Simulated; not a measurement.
Input and command of a calculation (plane waves; scalar-relativistic PAW potentials unless the input names others):

```yaml
crystal:
  lattice:
    - [3.8637610204, 0.0, 0.0]
    - [0.0, 3.8637610204, 0.0]
    - [0.0, 0.0, 3.8637610204]
  atoms:
    - { symbol: Li, position: [0.5, 0.0, 0.0] }
    - { symbol: Li, position: [0.0, 0.5, 0.0] }
    - { symbol: Li, position: [0.0, 0.0, 0.5] }
    - { symbol: Br, position: [0.5, 0.5, 0.5] }
    - { symbol: O, position: [0.0, 0.0, 0.0] }
basis:
  ecutwfc: 420
kpoints:
  mp_grid: { grid: [6, 6, 6] }
hamiltonian:
  xc: pbe
  pseudopotentials: { kind: nc }
scf:
  occupations: { method: gaussian, width: 0.02 }
  max_iter: 100
output:
  forces: true
  eigenvalues: true
  stress: true
magnetization:
  spin_polarized: true
  spin_orbit: true
```

```bash
dft run input.yaml --threads 1 --pin off --max-ram 2560MiB --backend cpu --events-out ev --progress --plain --runs-dir out
```

Problem. What will the program do with this input?

Solution. The program refuses it, because of spin-orbit coupling on scalar files and without noncollinear: true (magnetization: not typed → {"spin_polarized": true, "spin_orbit": true}; hamiltonian.pseudopotentials: not typed → {"kind": "nc"}). Without those keys it is accepted.

Abridged log:
```
Error: 2 input errors — fix all and re-run
  1. inconsistent input (magnetization.spin_orbit, magnetization.noncollinear): true requires noncollinear: true — spin–orbit coupling acts on 2-spinor wavefunctions; set both flags
  2. inconsistent input (magnetization.spin_orbit, hamiltonian.pseudopotentials.kind): true requires a fully-relativistic hamiltonian.pseudopotentials.kind (nc_fr or paw_fr), or kind: all_electron without datasets and paw, which then solves Dirac's equation on LAPW. paw_fr resolves this project's PAW files (source: dft) by j as it reads them
```